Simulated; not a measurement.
## Calculated gradients around a point defect for CdF2 with a Cd vacancy

Defect: a Cd vacancy, cell charge -2, 23 atoms; a supercell of CdF2 (fluorite type, Fm-3m) built from a structure deposited in the COD, with the ions relaxed around the defect (PBE).

```cif
data_Cd7F16
_symmetry_space_group_name_H-M 'Fm-3m'
_symmetry_Int_Tables_number 225
_cell_length_a 10.7760
_cell_length_b 10.7760
_cell_length_c 10.7760
_cell_angle_alpha 90.000
_cell_angle_beta 90.000
_cell_angle_gamma 90.000
loop_
_atom_site_label
_atom_site_type_symbol
_atom_site_symmetry_multiplicity
_atom_site_Wyckoff_symbol
_atom_site_fract_x
_atom_site_fract_y
_atom_site_fract_z
Cd1 Cd 24 d 0.2500 0.2500 0.0000
Cd7 Cd 4 b 0.5000 0.5000 0.5000
F8 F 32 f 0.1334 0.1334 0.1334
F11 F 32 f 0.6219 0.3781 0.3781
```

One atom of each set is listed; the run and its k-mesh use a cell of 23 atoms with edges of 7.62, 7.62, 7.62 Å.

The vacancy sits at fractional position (0.0000, 0.0000, 0.0000).

Computed with an electronic-structure code: DFT, PBE, plane waves and PAW, scalar-relativistic, 420 eV cutoff, Γ-centred 3×3×3 k-points, Fermi–Dirac smearing 0.01 eV, cell charge -2.

V_zz is the principal component of the electric field gradient with the largest magnitude, and η = (V_xx − V_yy)/V_zz.

Question: What gradients do the nuclei at and around the defect feel?

Answer: The run is not spin-polarised.

```csv
site,atoms alike,distance (Å),V_zz (10²¹ V/m²),η
F8,8,2.49,-6.18,0.00
Cd1,6,3.81,3.58,0.06
F11,8,4.48,0.28,0.00
Cd7,1,5.39,0.00,–
```

In the pure host every site is cubic and has no gradient, so all of these come from the defect and its images.

The defect repeats with the cell of 23 atoms, so it feels its images. Cd1, F11 and Cd7 lie about as near to a second image as to the first, so V_zz and η there (zeros too) aren't those beside a lone defect. A uniform background compensates the cell's charge. Without spin–orbit coupling (the program notes it for Cd) the gradients can shift by some per cent, and by up to a factor of two, as the program warns. The cell keeps the host's lattice, and with the defect in it the PBE pressure is 6 GPa (in a charged cell this depends on the convention for the mean potential).

The run behind this (23 atoms in its input) needed 39 s of wall time on one thread of Arm Neoverse V2. Launch command: `dft run input.yaml --threads 1 --pin off --max-ram 2560MiB --backend cpu --events-out ev --progress --plain --runs-dir out`. The machine was shared, and the program was a development build.
